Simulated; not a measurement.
# CoO: the effect of functional

Crystal: CoO.

```
Co O
1.0
     1.50547    0.86918    2.43993
    -1.50547    0.86918    2.43993
     0.00000   -1.73837    2.43993
Co O
1 1
Direct
  0.00000 0.00000 0.00000
  0.50000 0.50000 0.50000
```

The cell is a database's computed one.

Alike in all runs:

| Item | Value |
| --- | --- |
| Program | unnamed code |
| Task | band structure |
| Potentials or basis | all-electron LAPW, scalar-relativistic |
| Basis error allowed | 0.001 eV/atom |
| k mesh | 11 × 11 × 11 |
| Occupations | fermi-dirac, width 0.05 eV |
| Spin | collinear spin, ferromagnetic start |
| Starting moments | [2.0, 0.0] μB |

| functional | cutoff | pressure (GPa) | moment (μB) |
| --- | --- | --- | --- |
| PBEsol | 362 eV (chosen from the basis error) | -9.2 | 2.94 |
| LDA | 362 eV (chosen from the basis error) | ? | ? |
| r2SCAN | 363 eV (chosen from the basis error) | 0.3 | 3.00 |

**Question.** What does the run with functional LDA give?

**Answer.** Pressure -17.9 GPa; moment 2.85 μB.

Caveats: a cell with one magnetic atom can't hold antiferromagnetic order, which such compounds often take.

Runs at the PBE level aren't shown here.

Wall time of the runs with 2 atoms in the input: LDA band structure, 27 s; PBEsol band structure, 29 s; r2SCAN band structure, 56 s. They ran on 2 threads of Arm Neoverse V2. The times give a sense of scale, and aren't a controlled comparison. The hosts were shared, and the program was a development build.
